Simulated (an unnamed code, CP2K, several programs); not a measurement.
Energy against volume for MgCO3 (started from an entry of an open crystallographic database), at fixed shape and fractional coordinates, computed by several methods (PBE and r2SCAN, where shown, with plane waves in the unnamed code); the cell shown is that of r2SCAN. With free coordinates or axes held, a curve is too stiff, and on another method's shape its minimum isn't the method's own volume. Space group R-3c (No. 167), trigonal; a = 4.636 Å, c = 14.949 Å in the conventional setting, 9.28 Å³ an atom. Mg has 6 O at 2.10 Å; C has 3 O at 1.28 Å; O has 1 C at 1.28 Å and 2 Mg at 2.10 Å. Calculated for a static, non-magnetic cell. Energies count from each curve's lowest point; fits are third-order Birch-Murnaghan.

```cif
data_structure
_symmetry_space_group_name_H-M 'R-3c:H'
_symmetry_Int_Tables_number 167
_cell_length_a 4.6361
_cell_length_b 4.6361
_cell_length_c 14.9492
_cell_angle_alpha 90.000
_cell_angle_beta 90.000
_cell_angle_gamma 120.000
_cell_volume 278.26
loop_
_atom_site_label
_atom_site_type_symbol
_atom_site_symmetry_multiplicity
_atom_site_Wyckoff_symbol
_atom_site_fract_x
_atom_site_fract_y
_atom_site_fract_z
_atom_site_occupancy
Mg1 Mg 6 b 0.00000 0.00000 0.50000 1
C1 C 6 a 0.33333 0.66667 0.41667 1
O1 O 18 e 0.61038 0.66667 0.41667 1
```

PBE/DZVP (CP2K), on the shape of the cell shown:
```
V (Å³/atom)  E (meV/atom)
      8.162        183.15
      8.719         63.70
      9.275         12.38
      9.832          0.00
     10.388         21.78
```
The points scatter about a smooth fit, so no fit is quoted.

light PBE (260 eV, its own mesh), on the shape of the cell shown:
```csv
V (Å³/atom),E (meV/atom)
8.533,75.07
8.904,29.46
9.275,3.36
9.646,1.02
10.017,0.00
10.388,29.11
```
The points scatter about a smooth fit, as a low cutoff and a light mesh can make them, so no fit is quoted.

Problem. PBE, on the shape of its own relaxed cell, gives
```
V (Å³/atom)  E (meV/atom)
      9.074         22.20
      9.363          5.28
      9.653          0.00
      9.942          4.65
     10.232         17.89
```
What equilibrium volume and bulk modulus follow?

Solution. V₀ = 9.65 Å³ an atom and B₀ = 183 GPa.

Problem. r2SCAN, on the shape of its own relaxed cell, gives
```tsv
V (Å³/atom)	E (meV/atom)
8.719	23.56
8.997	5.61
9.275	0.00
9.554	5.01
9.832	19.16
```
What equilibrium volume and bulk modulus follow?

Solution. V₀ = 9.28 Å³ an atom and B₀ = 203 GPa.

PBE/SZV (CP2K), on the shape of the cell shown:
```csv
V (Å³/atom),E (meV/atom)
8.162,533.35
8.719,303.06
9.275,153.53
9.832,54.86
10.388,0.00
```
The lowest point is an end point, so the minimum isn't bracketed.

Wall-clock times with 10 atoms in the input, where recorded: PBE single point in the unnamed code (11 runs), 0.84 to 3.3 s each; r2SCAN single point in the unnamed code (5 runs), 7.1 to 7.6 s each. They ran on 2 threads of Arm Neoverse V2. Each time covers all that its run computed. The hosts were shared, so the times are rough. The unnamed code was a development build.
